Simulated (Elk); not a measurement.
**Core levels of Ce**

```
CELL_PARAMETERS angstrom
3.16351 0.00000 0.00000
-1.58175 2.73968 0.00000
0.00000 0.00000 5.86615
ATOMIC_POSITIONS crystal
Ce 0.33333 0.66667 0.25000
Ce 0.66667 0.33333 0.75000
```

Atoms are numbered in the order listed.

The cell is the one relaxed in the Materials Project (mp-20736), not relaxed further here; entries there can be hypothetical.

Semilocal functionals without a Hubbard term describe localised f shells poorly; where the shell is localised, the real material differs.

These are results of Elk 11.2.3 with local patches, DFT, PBE, all-electron APW+lo, Dirac cores, scalar-relativistic bands, not measurements.

The runs use a Γ-centred 12×12×6 k mesh, Fermi–Dirac smearing of 0.0544 eV, R·Kmax = 8 on the mean sphere radius, lmax = 10, no spin polarisation; no run of a second program bears this one out, and levels, gaps and moments can depend on Elk's basis and start.

Levels are Kohn–Sham eigenvalues in eV below the Fermi level. Cores are solved by the Dirac equation on point nuclei, without Breit or QED terms; the bands are scalar-relativistic. These are initial-state values: measured binding energies are usually larger (except deep s levels of the heaviest atoms), while splittings and shifts carry over better.

Ce1 (sphere radius 2.76 bohr, 56.02 e inside): 1s 40230.3, 2s 6433.7, 2p1/2 6073.7, 2p3/2 5627.1, 3s 1380.81, 3p1/2 1228.43, 3p3/2 1140.66, 3d3/2 874.39, 3d5/2 855.54, 4s 274.57, 4p1/2 217.97, 4p3/2 199.10, 4d3/2 106.18, 4d5/2 102.87

Task: What are the spin–orbit splittings of the core shells of Ce1?

Result: 2p 446.6 eV, 3p 87.8 eV, 3d 18.9 eV, 4p 18.9 eV, 4d 3.3 eV.

The Elk run behind this (2 atoms in its input) took 67 s (wall time) on one thread (processor not recorded).
